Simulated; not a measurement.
## CrO₃: reading a single point

```xyz
8
Lattice="2.3945 4.2785 0.0000 2.3945 -4.2785 0.0000 0.0000 0.0000 -5.7430" Properties=species:S:1:pos:R:3 pbc="T T T"
O     1.4367   -1.3520   -4.3072
O     1.4367    1.3520   -1.4358
Cr    2.3945    3.4228   -4.3072
Cr    2.3945   -3.4228   -1.4358
O     4.2287    0.0000    0.0000
O     4.2287    0.0000   -2.8715
O     2.0736    1.9253   -4.3072
O     2.0736   -1.9253   -1.4358
```

The numbers come from plane-wave PAW DFT: r2SCAN, spin-orbit coupling, 500 eV, 5×5×4 Γ-centred k points, fermi-dirac occupations (width 0.1 eV). Nothing was relaxed.

The state carries no moments; the state need not be the lowest.

Task: What does the stress say?

Result: The pressure is 9.3 GPa (compression positive), so with the atoms held at these fractions the cell would first expand; the forces are large, so a full relaxation may end otherwise. The principal stresses -0.7, 3.7, 25.0 GPa differ, so its shape would change too.

Task: Is there a gap, and of what kind?

Result: The gap is 1.89 eV, indirect (the least direct gap found is 2.00 eV). A semilocal functional usually gives too small a gap.

Task: Give the Bader charges.

Result: Bader charges in e: Cr +2.18, O -0.98 to -0.60. In the mean Cr gives up most and O takes most.

Task: What is the character of the valence top and the conduction bottom?

Result: Within 0.7 eV of the edges, the states project mainly on O p (97 %) below the gap and on Cr d (56 %) and O p (40 %) above it.

Caveats: forces this large suggest misplaced atoms in the database entry; atoms or cell far from equilibrium.

Cost: the run behind this (8 atoms in its input) took 4.4 min (wall time) on 4 threads (processor not recorded). The program was a development build.
